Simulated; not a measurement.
What does this script print? It uses an electronic-structure code, Python API.

`agpt.py`
```python
# -*- coding: utf-8 -*-
"""Start a denser mesh for AgPt from a saved density."""

import dft as az

crystal = (
    az.Lattice.of((1.39767288, 0.80694681, 4.74649819), (-1.39767288, 0.80694681, 4.74649819), (0.0, -1.61389362, 4.74649819))
    .atom("Ag", (0.0, 0.0, 0.0))
    .atom("Pt", (0.5, 0.5, 0.5))
)

calculation = (
    crystal.calculation()
    .functional("PBEsol")
    .occupations(az.OccupationsMethod.COLD, width=0.1)
    .scf(tolerance=1e-08)
)
coarse = calculation.kpoints(*(4, 4, 4)).checkpoint(write="ground.run").run(threads=1).report
warm = calculation.kpoints(*(9, 9, 9)).checkpoint(read="ground.run").run(threads=1).report
cold = calculation.kpoints(*(9, 9, 9)).run(threads=1).report
for label, data in (("coarse", coarse), ("fine, from the saved density", warm), ("fine, fresh start", cold)):
    print(f"{label:30s} F = {data['free_energy_ev']:.5f} eV  iterations {data['n_iterations']}")
```

```console
$ python agpt.py
DeckWarning: basis.ecutwfc = 420 eV, auto-derived from the records' recommended cutoffs: set by Ag (normal level)
coarse                         F = -19906.28924 eV  iterations 6
fine, from the saved density   F = -19906.17909 eV  iterations 6
fine, fresh start              F = -19906.17909 eV  iterations 8
```
(Warnings from the package without file and line, repeats left out.)

Absolute energies stand on the zero of these potentials, so only differences at equal settings mean something. A total without «per atom» is that of the cell as typed. The mesh is modest for a metal, so energies can be off by several to tens of meV an atom and pressures by half a GPa or more; differences at equal mesh fare better. Spin-orbit coupling, which matters for elements this heavy, is left out. The structure comes from a database of computed cells and needn't be a stable or known phase. Hardware and time: 4 s on 1 thread of Intel(R) Xeon(R) Platinum 8488C (Sapphire Rapids), with other jobs on the host, peak memory 0.43 GiB.

(A comment or docstring line of the script was reworded after the run, the code is as it ran; lines on the test bed's own set-up are left out of the output.)
